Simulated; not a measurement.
AlIr: strain energy, fitted

AlIr, Pm-3m, a = 3.016 Å. The structure is a Materials Project entry; whether it is the stable form wasn't checked. The program: PBE, PAW, 420 eV, Γ-centred 14×14×14 mesh on 2 atoms, Gaussian smearing 0.10 eV; no spin polarisation. Series: biaxial strain in the a-b plane, c and atoms relaxed; x is the strain in per cent. y is the free energy over the unstrained cell, V0 = 13.712 Å³/atom.

| x (%) | y (meV/atom) |
| --- | --- |
| -6.0 | 71.55 |
| -4.0 | 31.75 |
| -2.0 | 7.04 |
| 0.0 | 0.00 |
| 2.0 | 12.43 |
| 4.0 | 48.63 |
| 6.0 | ? |

Task: Fit y = c2 x² + c3 x³ to the other rows, turn c2 into a modulus, and predict the missing energy.

Result: Least squares on the rows shown. y = 2.5842 x² + 0.10484 x³. In eV per unit strain² c2 is 25.84; M is the biaxial modulus (E = M V0 ε²): 25.84 × 160.2 / (13.712) = 302 GPa. With a term in x⁴ added, the coefficient of x² becomes 2.303, 11 % less, which shows how far this figure hangs on the form. At x = 6.0 the fit asked for gives 115.68 meV/atom. The run gave 105.94 meV/atom, so the fit is 9.74 meV/atom too high, 9.2 % of the span of the series, against an rms of 1.88 meV/atom on the fitted rows. The row lies outside the fitted range. With a term in x⁴ added, a fit to the same known rows predicts 129.38 meV/atom, further off still.

Spin–orbit coupling is left out, which can shift energies with elements as heavy as these.

Wall times with 2 atoms in the input, where recorded: PBE single point, 2.6 s; PBE cell relaxation (6 runs), 38 to 74 s each. They ran on one thread (processor not recorded). The times give a sense of scale, and aren't a controlled comparison. The program was a development build.
